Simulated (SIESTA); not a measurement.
## Ir3Rh2 in SIESTA: convergence with k mesh

Slab: Ir3Rh2, a slab with vacuum.

```
Ir Rh
1.0
     2.70885    0.00000    0.00000
    -1.35443    2.34593    0.00000
     0.00000    0.00000   23.83598
Ir Rh
3 2
Cartesian
  1.3544 0.7820 7.5000
  0.0000 1.5640 11.9180
  0.0000 0.0000 16.3360
  0.0000 0.0000 9.7090
  1.3544 0.7820 14.1270
```

- Program: SIESTA 5.4.2
- Task: single point
- Functional: PBE
- Potentials or basis: PseudoDojo 0.4 standard (PBE files)
- Basis: DZP (energy shift 0.003 Ry; two zetas on semicore shells)
- Grid cutoff: 800 Ry
- Energy shift: 0.003 Ry
- k mesh: 3 × 3 × 1
- Occupations: fermi-dirac, width 0.05 eV
- Spin: no spin polarisation

These are the settings of the first run; the series varies k mesh, with any setting tied to it.

Hardware: 1 thread of Arm Neoverse V1 (shared host).

```csv
k mesh,"energy less the tightest run, at zero smearing (meV/atom)",largest force (eV/Å),SCF cycles,CPU time (s),peak memory (GiB)
3 × 3 × 1,658.61,0.775,24,140,0.46
4 × 4 × 1,-196.38,0.429,18,120,0.46
6 × 6 × 1,30.74,0.147,20,130,0.46
8 × 8 × 1,8.46,0.239,19,130,0.46
9 × 9 × 1,3.81,0.135,18,130,0.46
11 × 11 × 1,-1.70,0.217,18,140,0.46
14 × 14 × 1,0.00,0.233,18,150,0.46
```

Not settled before the last step: the energy (to 1 meV/atom), the largest force (to 0.005 eV/Å). Meshes of other sizes hit other points, so gaps and Fermi surfaces needn't settle smoothly. The tightest run that finished is the yardstick and may itself not be fully converged.

Caveat, for the tightest run too: the valence orbitals were made in a potential fitted to the semicore shell under them, which widens gaps by tenths of an eV or more; the basis of atomic orbitals isn't converged, which shifts pressures, moduli and gaps. The run has no spin-orbit coupling, so splittings on Ir are missing.
